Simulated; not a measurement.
The system is NbRu.

```xyz
2
Lattice="3.1840 0.0000 0.0000 0.0000 3.1840 0.0000 0.0000 0.0000 3.1840" Properties=species:S:1:pos:R:3 pbc="T T T"
Ru    1.5920    1.5920    1.5920
Nb    0.0000    0.0000    0.0000
```

- Program: an electronic-structure code
- Task: relaxation of cell and atoms
- Functional: PBEsol
- Dispersion: D3(BJ)
- Potentials or basis: built-in PAW
- Cutoff: 420 eV (not typed: the program's choice for these potentials)
- k mesh: 8 × 8 × 8
- Occupations: fermi-dirac, width 0.05 eV
- Spin: no spin polarisation

At the start: volume 16.14 Å³/atom.

Problem. How do energy, volume and symmetry change on relaxing?

Solution. It ends after 5 steps and the volume is 15.05 Å³/atom (-6.8 %); space group Pm-3m (No. 221, to 0.05 Å).

Step by step:
```tsv
step	energy change (eV)	largest force (eV/Å)	volume (Å³)
1	0.0000	0.0000	32.28
2	-0.1155	0.0000	30.37
3	-0.1176	0.0000	30.06
4	-0.1176	0.0000	30.10
5	-0.1171	0.0000	30.10
```

Final structure:
```xyz
2
Lattice="3.1105 0.0000 0.0000 0.0000 3.1105 0.0000 0.0000 0.0000 3.1105" Properties=species:S:1:pos:R:3 pbc="T T T"
Ru    1.5553    1.5553    1.5553
Nb    0.0000    0.0000    0.0000
```

Caveat: the plane-wave basis is chosen anew once the cell has moved, so the energies of steps on either side of that aren't comparable; pairwise dispersion overbinds metals, which lowers pressure and volume; the PAW data sets come from PBE, with cores solved anew for the run's functional, which leaves a small shift of forces and pressure.

The PBEsol+D3(BJ) cell relaxation behind this (2 atoms in its input) took 5.2 s of wall time on 2 threads of Arm Neoverse V1, with a peak memory of 0.31 GiB. Command: `dft run input.yaml --threads 2 --pin off --max-ram 5632MiB --backend cpu --events-out ev --progress --plain --runs-dir out`. The host was shared, and the program was a development build.
